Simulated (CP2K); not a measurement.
Runs of CP2K 2026.2 on VO2. The structure is tetragonal, space group P4_2/mnm (No. 136). Conventional cell: a = 4.507 Å, b = 4.507 Å, c = 3.044 Å, α = 90.00°, β = 90.00°, γ = 90.00°. V (site symmetry mmm) has 6 O at 1.91 to 1.99 Å as nearest neighbours. O (site symmetry m2m) has 3 V at 1.91 to 1.99 Å as nearest neighbours. The cell is a database's computed one.

```tsv
spin	MAX_SCF	MIXING METHOD	NBUFFER	MULTIPLICITY of the start	ADDED_MOS	gap on the mesh (eV)	pressure (GPa)	moment (μB)	largest force (eV/Å)
collinear, ferrimagnetic start	150	PULAY_MIXING	6	3	[24, 26]	-	-25.4	0.00	0.38
collinear, zero start	150	PULAY_MIXING	6	1	[24, 24]	none	-25.4	0.00	0.38
collinear, ferromagnetic start	150	PULAY_MIXING	6	5	[24, 28]	-	-23.3	2.00	(a)
off	100	BROYDEN_MIXING	8	-	[24]	none	-25.4	-	0.38
```

Alike in all rows: task single point; level LDA; potentials or basis GTH_POTENTIALS V GTH-PADE-q13, O GTH-PADE-q6; DZVP-MOLOPT-PBE-GTH basis; cell as given; k mesh 5 × 5 × 7; smearing fermi-dirac 0.05 eV.

Task: Fill in the values left out.

Result: (a) 0.35.

Caveats: the basis of atomic orbitals isn't converged, which shifts pressures, moduli and gaps; semilocal functionals often make such compounds metallic where correlation or magnetic order opens a gap, which also shifts bond lengths (some runs).

A gap of «none» marks a metal or a gap under the smearing width.

Time and hardware: 4 timed runs behind this (LDA single point; inputs of 6 atoms) took 48 s to 6.9 min of wall time each, on one thread of AMD EPYC 7R43 (Zen 3). Launch command: `OMP_NUM_THREADS=1 cp2k.psmp -i vo2_scf.inp -o vo2_scf.out`. The hosts were shared, so the times are rough.
